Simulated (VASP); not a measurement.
# SrRh2 (Fd-3m) in VASP: single point with LDA

Aim: the single point of SrRh2 with LDA.

All numbers are computed with VASP 6.6.1; they aren't measurements. Logs are shortened: lines on timing, memory, paths and dates and some standing lists are left out, and cuts for length are marked.

## 1. The structure

The structure is cubic, space group Fd-3m (No. 227). The conventional cell has a = 7.546 Å, b = 7.546 Å, c = 7.546 Å, α = 90.00°, β = 90.00°, γ = 90.00°. Sr (site symmetry -43m) is surrounded by 12 Rh at 3.13 Å and 4 Sr at 3.27 Å. Rh (site symmetry -3m) is surrounded by 6 Rh at 2.67 Å.

## 2. Single point, LDA

Input file INCAR:

```
ALGO = Fast
EDIFF = 1E-7
ENCUT = 520
GGA = CA
ISIF = 2
ISMEAR = -1
LASPH = True
LCHARG = False
LREAL = False
LWAVE = False
NBANDS = 49
NELM = 100
PREC = Accurate
SIGMA = 0.05
```

Input file KPOINTS:

```
k-points
0
Gamma
  12 12 12
```

Input file POSCAR:

```
SrRh2
1.0
    0.0000000000      3.7728978970      3.7728978970
    3.7728978970      0.0000000000      3.7728978970
    3.7728978970      3.7728978970      0.0000000000
Sr Rh
2 4
Direct
    0.0000000000      0.0000000000      0.0000000000
    0.2500000000      0.2500000000      0.2500000000
    0.6250000000      0.6250000000      0.6250000000
    0.1250000000      0.6250000000      0.6250000000
    0.6250000000      0.6250000000      0.1250000000
    0.6250000000      0.1250000000      0.6250000000
```

Potentials or basis: VASP PAW LDA potentials, release 64 (Sr_sv, Rh_pv).

Command:

```
$ cat potpaw_LDA.64/Sr_sv/POTCAR potpaw_LDA.64/Rh_pv/POTCAR > POTCAR
$ mpirun -np 1 vasp_std > vasp.out
```

OUTCAR:

```text
EDIFF = 1E-7
   ENCUT = 520
   GGA = CA
   ISIF = 2
   ISMEAR = -1
   LASPH = True
   LREAL = False
   NELM = 100
   PREC = Accurate

 ion  position               nearest neighbor table
   1  0.000  0.000  0.000-   6 3.13   4 3.13   3 3.13   5 3.13   5 3.13   5 3.13   3 3.13   4 3.13
                             6 3.13   4 3.13   3 3.13   6 3.13   2 3.27   2 3.27   2 3.27   2 3.27
   2  0.250  0.250  0.250-   5 3.13   3 3.13   4 3.13   6 3.13   4 3.13   6 3.13   3 3.13   6 3.13
                             5 3.13   3 3.13   5 3.13   4 3.13   1 3.27   1 3.27   1 3.27   1 3.27
   3  0.625  0.625  0.625-   4 2.67   5 2.67   6 2.67   5 2.67   6 2.67   4 2.67   1 3.13   2 3.13
                             1 3.13   2 3.13   1 3.13   2 3.13
   4  0.125  0.625  0.625-   3 2.67   5 2.67   6 2.67   3 2.67   5 2.67   6 2.67   2 3.13   1 3.13
                             2 3.13   1 3.13   1 3.13   2 3.13
   5  0.625  0.625  0.125-   3 2.67   3 2.67   4 2.67   6 2.67   6 2.67   4 2.67   1 3.13   2 3.13
                             1 3.13   2 3.13   1 3.13   2 3.13
   6  0.625  0.125  0.625-   3 2.67   5 2.67   3 2.67   4 2.67   5 2.67   4 2.67   1 3.13   2 3.13
                             2 3.13   1 3.13   1 3.13   2 3.13

  LATTYP: Found a face centered cubic cell.
 ALAT       =     7.5457957940

  Lattice vectors:

 A1 = (   0.0000000000,   3.7728978970,   3.7728978970)
 A2 = (   3.7728978970,   0.0000000000,   3.7728978970)
 A3 = (   3.7728978970,   3.7728978970,   0.0000000000)

Analysis of symmetry for initial positions (statically):
=====================================================================
 Subroutine PRICEL returns:
 Original cell was already a primitive cell.

 Routine SETGRP: Setting up the symmetry group for a
 face centered cubic supercell.

 Subroutine GETGRP returns: Found 48 space group operations
 (whereof 24 operations were pure point group operations)
 out of a pool of 48 trial point group operations.

The static configuration has the point symmetry T_d .
 The point group associated with its full space group is O_h .

Analysis of symmetry for dynamics (positions and initial velocities):
=====================================================================
 Subroutine PRICEL returns:
 Original cell was already a primitive cell.

 Routine SETGRP: Setting up the symmetry group for a
 face centered cubic supercell.

 Subroutine GETGRP returns: Found 48 space group operations
 (whereof 24 operations were pure point group operations)
 out of a pool of 48 trial point group operations.

The dynamic configuration has the point symmetry T_d .
 The point group associated with its full space group is O_h .

 Subroutine INISYM returns: Found 48 space group operations
 (whereof 24 operations are pure point group operations),
 and found     1 'primitive' translations

----------------------------------------------------------------------------------------

                                     Primitive cell

  volume of cell :     107.4126

  direct lattice vectors                    reciprocal lattice vectors
     0.000000000  3.772897897  3.772897897    -0.132524127  0.132524127  0.132524127
     3.772897897  0.000000000  3.772897897     0.132524127 -0.132524127  0.132524127
     3.772897897  3.772897897  0.000000000     0.132524127  0.132524127 -0.132524127

  length of vectors
     5.335683375  5.335683375  5.335683375     0.229538521  0.229538521  0.229538521

  position of ions in fractional coordinates (direct lattice)
     0.000000000  0.000000000  0.000000000
     0.250000000  0.250000000  0.250000000
     0.625000000  0.625000000  0.625000000
     0.125000000  0.625000000  0.625000000
     0.625000000  0.625000000  0.125000000
     0.625000000  0.125000000  0.625000000

  ion indices of the primitive-cell ions
   primitive index   ion index
                 1           1
                 2           2
                 3           3
                 4           4
                 5           5
                 6           6

----------------------------------------------------------------------------------------

 KPOINTS: k-points

Automatic generation of k-mesh.
 Grid dimensions read from file:
 generate k-points for:   12   12   12

 Generating k-lattice:

  Cartesian coordinates                     Fractional coordinates (reciprocal lattice)
    -0.011043677  0.011043677  0.011043677     0.083333333  0.000000000  0.000000000
     0.011043677 -0.011043677  0.011043677     0.000000000  0.083333333  0.000000000
     0.011043677  0.011043677 -0.011043677     0.000000000  0.000000000  0.083333333

  Length of vectors
     0.019128210  0.019128210  0.019128210

  Shift w.r.t. Gamma in fractional coordinates (k-lattice)
     0.000000000  0.000000000  0.000000000

 Subroutine IBZKPT returns following result:
 ===========================================

 Found     72 irreducible k-points:

 Following reciprocal coordinates:
            Coordinates               Weight
  0.000000  0.000000  0.000000      1.000000
  0.083333  0.000000  0.000000      8.000000
  0.166667  0.000000  0.000000      8.000000
  0.250000  0.000000  0.000000      8.000000
  0.333333  0.000000  0.000000      8.000000
  0.416667  0.000000  0.000000      8.000000
[... 16 lines left out ...]
  0.500000  0.166667  0.000000     24.000000
 -0.416667  0.166667  0.000000     24.000000
 [... further k-points ...]
   k-points           NKPTS =     72   k-points in BZ     NKDIM =     72   number of bands    NBANDS=     49
   number of dos      NEDOS =    301   number of ions     NIONS =      6
   total plane-waves  NPLWV =  64000
   dimension x,y,z NGX =    40 NGY =   40 NGZ =   40
   dimension x,y,z NGXF=    80 NGYF=   80 NGZF=   80
   ions per type =               2   4
   NGX,Y,Z   is equivalent  to a cutoff of  12.46, 12.46, 12.46 a.u.
   NGXF,Y,Z  is equivalent  to a cutoff of  24.93, 24.93, 24.93 a.u.
 SYSTEM =  unknown system
   PREC   = accura    normal or accurate (medium, high low for compatibility)
   ISTART =      0    job   : 0-new  1-cont  2-samecut
   ICHARG =      2    charge: 1-file 2-atom 10-const
   ISPIN  =      1    spin polarized calculation?
   LNONCOLLINEAR =      F non collinear calculations
   LSORBIT =      F    spin-orbit coupling
   LASPH  =      T    aspherical Exc in radial PAW
   ENCUT  =  520.0 eV  38.22 Ry    6.18 a.u.   9.92  9.92  9.92*2*pi/ulx,y,z
   NELM   =    100;   NELMIN=  2; NELMDL= -5     # of ELM steps
   EDIFF  = 0.1E-06   stopping-criterion for ELM
   LREAL  =      F    real-space projection
   EDIFFG = 0.1E-05   stopping-criterion for IOM
   NSW    =      0    number of steps for IOM
   IBRION =     -1    ionic relax: 0-MD 1-quasi-New 2-CG
   NFREE  =      0    steps in history (QN), initial steepest desc. (CG)
   ISIF   =      2    stress and relaxation
   ISYM   =      2    0-nonsym 1-usesym 2-fastsym
   POTIM  = 0.5000    time-step for ionic-motion
   TEBEG  =    0.0;   TEEND  =   0.0 temperature during run
   PSTRESS=    0.0 pullay stress
   NELECT =      80.0000    total number of electrons
   NUPDOWN=      -1.0000    fix difference up-down
   EMIN   =  10.00;   EMAX   =-10.00  energy-range for DOS
   EFERMI =   0.00;   METHOD = LEGACY
   ISMEAR =    -1;   SIGMA  =   0.05  broadening in eV -4-tet -1-fermi 0-gaus
   EFERMI_NEDOS =   21; number of points for ismear=-14 and -15
   IALGO  =     68    algorithm
   IMIX   =      4    mixing-type and parameters
     AMIX     =   0.40;   BMIX     =  1.00
     AMIX_MAG =   1.60;   BMIX_MAG =  1.00
  volume/ion in A,a.u.               =      17.90       120.81
  Fermi-wavevector in a.u.,A,eV,Ry     =   1.483952  2.804262 29.961563  2.202113
  Thomas-Fermi vector in A             =   2.597549
   LORBIT       =      0    0 simple, 1 ext, 2 COOP (PROOUT), +10 PAW based schemes
   GGA     = CA    functional components
   LHFCALC =     F    Hartree Fock is set to
   AEXX    =    0.0000 exact exchange contribution
   IVDW    =     0    specifies the selected vdW correction
   LEPSILON=     F    determine dielectric tensor
   LRPA    =     F    only Hartree local field effects (RPA)
 non-spin polarized calculation
 RMM-DIIS sequential band-by-band and
  energy-cutoff  :      520.00
  volume of cell :      107.41
 maximum number of plane-waves:      2914
   NGX = 19   NGY = 19   NGZ = 19

 number of electron      80.0000023 magnetization

 Free energy of the ion-electron system (eV)
  ---------------------------------------------------
  ext. energy  EPLUGINS =         0.00000000
  ---------------------------------------------------
  free energy    TOTEN  =       -40.00762755 eV

  energy without entropy =      -39.94598472  energy(sigma->0) =      -39.97680613

 E-fermi :   7.2357     XC(G=0): -12.3962

 val. band max:        7.2339409014   @ k =  -0.4167   0.3333   0.1667
 cond. band min:       7.2357252008   @ k =  -0.3333   0.3333   0.1667
 fundamental gap:      0.0017842994
 Fermi energy:         7.2357035433

 k-point     1 :       0.0000    0.0000    0.0000
  band No.  band energies     occupation
      1     -38.8868      2.00000
      2     -38.4372      2.00000
      3     -38.4372      2.00000
      4     -38.4372      2.00000
      5     -38.2365      2.00000
      6     -38.2365      2.00000
[... 41 lines left out ...]
     48      11.7256      0.00000
     49      11.7256      0.00000

 k-point     2 :       0.0833    0.0000    0.0000
  band No.  band energies     occupation
      1     -38.8794      2.00000
      2     -38.4373      2.00000
      3     -38.4342      2.00000
      4     -38.4342      2.00000
      5     -38.2349      2.00000
      6     -38.2349      2.00000
[... 41 lines left out ...]
     48      11.6762      0.00000
     49      11.6775      0.00000

 k-point     3 :       0.1667    0.0000    0.0000
  band No.  band energies     occupation
      1     -38.8585      2.00000
      2     -38.4378      2.00000
      3     -38.4260      2.00000
      4     -38.4260      2.00000
      5     -38.2297      2.00000
      6     -38.2297      2.00000
[... 1081 lines left out ...]
     48      11.3403      0.00000
     49      11.7316      0.00000

 k-point    24 :      -0.4167    0.1667    0.0000
  band No.  band energies     occupation
      1     -38.7296      2.00000
      2     -38.4829      2.00000
      3     -38.3785      2.00000
      4     -38.3657      2.00000
      5     -38.2120      2.00000
      6     -38.1889      2.00000
[... 41 lines left out ...]
     48      11.2910      0.00000
     49      11.8348      0.00000

 [... further k-points ...]

------------------------ aborting loop because EDIFF is reached ----------------------------------------

  FORCE on cell =-STRESS in cart. coord.  units (eV):
  Direction    XX          YY          ZZ          XY          YZ          ZX
  --------------------------------------------------------------------------------------
  -------------------------------------------------------------------------------------
  Total        0.4819455      0.4819455      0.4819455      0.0000000      0.0000000      0.0000000
  in kB        7.1887494      7.1887494      7.1887494      0.0000000      0.0000000      0.0000000
  external PRESSURE =       7.1887494 kB  Pullay stress =       0.0000000 kB

 VOLUME and BASIS-vectors are now :
 -----------------------------------------------------------------------------
  energy-cutoff  :      520.00
  volume of cell :      107.41
      direct lattice vectors                 reciprocal lattice vectors
     0.000000000  3.772897897  3.772897897    -0.132524127  0.132524127  0.132524127
     3.772897897  0.000000000  3.772897897     0.132524127 -0.132524127  0.132524127
     3.772897897  3.772897897  0.000000000     0.132524127  0.132524127 -0.132524127

 POSITION                                       TOTAL-FORCE (eV/Angst)
 -----------------------------------------------------------------------------------
      0.00000      0.00000      0.00000        -0.000000     -0.000000      0.000000
      1.88645      1.88645      1.88645         0.000000      0.000000      0.000000
      4.71612      4.71612      4.71612         0.000000      0.000000     -0.000000
      4.71612      2.82967      2.82967         0.000000      0.000000     -0.000000
      2.82967      2.82967      4.71612         0.000000      0.000000     -0.000000
      2.82967      4.71612      2.82967         0.000000      0.000000     -0.000000
 -----------------------------------------------------------------------------------
    total drift:                                0.000000      0.000000      0.000000

  FREE ENERGIE OF THE ION-ELECTRON SYSTEM (eV)
  ---------------------------------------------------
  free  energy   TOTEN  =       -40.0076275485 eV

  energy  without entropy=      -39.9459847184  energy(sigma->0) =      -39.97680613
```

Wall time 5.9 min (1 thread of Intel Xeon Platinum 8488C (Sapphire Rapids), shared host); peak memory 0.4 GiB.

What came out:

```
Free energy            : -40.0076 eV
Pressure               : 0.7 GPa
Band gap on the k mesh : none (metal or under the smearing width)
```

Levels at points of the mesh, in eV from the Fermi level:
```tsv
k point	band 37	band 38	band 39	band 40	band 41	band 42	band 43	band 44
(0.00, 0.00, 0.00)	-0.24	-0.24	1.10	1.10	1.69	1.69	1.69	1.96
(0.50, 0.00, 0.00)	-0.40	-0.39	-0.39	-0.06	-0.06	1.69	2.62	2.86
(0.50, 0.50, 0.00)	-1.03	-1.03	-0.28	-0.28	-0.22	-0.22	2.01	2.01
```
